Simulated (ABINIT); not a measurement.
Here is an ABINIT 10.8.3 (patched build) calculation.

The input run.abi:

```
# Pseudopotentials
pp_dirpath "./"
pseudos "O.GGA_PBE-JTH.xml, Li.GGA_PBE-JTH.xml"

# Structure
structure "poscar:POSCAR"
natom 3

# Plane-wave basis
ecut 23.0
pawecutdg 45.0

# k points
kptopt 1
ngkpt 10 10 10
nshiftk 1
shiftk 0.0 0.0 0.0

# Exchange and correlation
ixc 11

# Bands and occupations
nband 10
occopt 3
tsmear 0.00183747

# SCF cycle
nstep 100
tolvrs 1.0e-9

# Output
iomode 3
prtwf 0
prteig 0
prtebands 0
enunit 2
prtden 1
prtvha 1
prtvclmb 1
prtpot 1
```

The input POSCAR:

```
Li2O
1.0
    0.0000000000      2.3268543819      2.3268543819
    2.3268543819      0.0000000000      2.3268543819
    2.3268543819      2.3268543819      0.0000000000
O Li
1 2
Direct
    0.0000000000      0.0000000000      0.0000000000  O
    0.2500000000      0.2500000000      0.2500000000  Li
    0.7500000000      0.7500000000      0.7500000000  Li
```

Potentials or basis: JTH PAW PBE v2.0.

Launch:

```console
$ abinit run.abi > log 2>&1
```

Predict the pressure.

-1.7 GPa.

What does it give for the band gap on the k mesh?

4.93 eV, indirect (least direct gap 5.08 eV).

A k mesh can miss the band edges. As with any semilocal functional, this PBE gap is likely too small.

Timing: the PBE single point behind this (3 atoms in its input) took 18 s on one thread of Arm Neoverse V1. The host was shared with other jobs.
